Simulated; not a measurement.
# GdAg: pressure against volume

One table from this session's results is given with a row withheld; the runs are named, their logs left out.

Program: an electronic-structure code. Level of theory: DFT PBE, scalar-relativistic. These are calculated values, not measurements.

### Starting point

The structure is cubic, space group Pm-3m (No. 221). The conventional cell has a = 3.660 Å, b = 3.660 Å, c = 3.660 Å, α = 90.00°, β = 90.00°, γ = 90.00°. Around Gd (site symmetry m-3m) lie 8 Ag at 3.17 Å. Around Ag (site symmetry m-3m) lie 8 Gd at 3.17 Å.

As a file:

```cif
data_structure
_symmetry_space_group_name_H-M 'P 1'
_symmetry_Int_Tables_number 1
_cell_length_a 3.6600
_cell_length_b 3.6600
_cell_length_c 3.6600
_cell_angle_alpha 90.000
_cell_angle_beta 90.000
_cell_angle_gamma 90.000
_cell_volume 49.03
loop_
_atom_site_label
_atom_site_type_symbol
_atom_site_fract_x
_atom_site_fract_y
_atom_site_fract_z
_atom_site_occupancy
Gd1 Gd 0.50000 0.50000 0.50000 1
Ag1 Ag 0.00000 0.00000 0.00000 1
```

The structure is an experimental refinement, used without relaxation.

Atoms are numbered in the order of the input: Gd1, Ag2.

The first run:

Contents of input.yaml:

```yaml
crystal:
  lattice:
    - [3.5859207341, 0.0, 0.0]
    - [0.0, 3.5859207341, 0.0]
    - [0.0, 0.0, 3.5859207341]
  atoms:
    - { symbol: Gd, position: [0.5, 0.5, 0.5], spin: 7.0 }
    - { symbol: Ag, position: [0.0, 0.0, 0.0] }
magnetization:
  spin_polarized: true
kpoints:
  mp_grid: { grid: [10, 10, 10] }
scf:
  occupations: { method: fermi_dirac, width: 0.03 }
hamiltonian:
  xc: pbe
  pseudopotentials: { kind: all_electron, lapw: { basis_error: 0.0005 } }
output:
  forces: true
  stress: true
  eigenvalues: true
```

Steps of the session up to this table: Volume × 0.9405, LAPW; Volume × 0.9405, PAW; Volume × 0.9405, crystal datasets; Volume × 0.98, LAPW; Volume × 0.98, PAW; Volume × 1.02, LAPW; Volume × 1.02, PAW; Volume × 1.06, LAPW; Volume × 1.06, PAW; Volume × 1.06, crystal datasets.

One of the session's tables, all rows but one given; the rest of the session is left out.

| method | volume (Å³/atom) | moment Gd1 (μB) |
| --- | --- | --- |
| LAPW | 23.055 | 7.08 |
| LAPW | 24.024 | 7.05 |
| LAPW | 24.514 | 7.03 |
| LAPW | 25.004 | 7.02 |
| LAPW | 25.985 | 7.01 |
| PAW | 23.055 | 7.02 |
| PAW | 24.024 | ? |
| PAW | 24.514 | 6.98 |
| PAW | 25.004 | 6.97 |
| PAW | 25.985 | 6.96 |
| crystal datasets | 23.055 | 7.01 |
| crystal datasets | 24.514 | 6.98 |
| crystal datasets | 25.985 | 6.96 |

Q: Estimate the row for PAW, 24.024 from the others.

As computed: moment Gd1 (μB): 6.99. In the column «moment Gd1 (μB)» it lies between crystal datasets, 24.514 (6.98) and LAPW, 25.985 (7.01).

Limits of these values: No U acts on the open f shell, so these are results of the method and may differ from the real material's. Other magnetic orders may lie lower; this is the state that the run reached. Warnings in the runs' records: gradients without spin orbit, crystal datasets made, band levels unverified.

Run times: 13 timed runs behind this (inputs of 2 atoms) needed 22 s to 2 min of wall time each (median 73 s), on one thread (processor not recorded). The program was a development build.
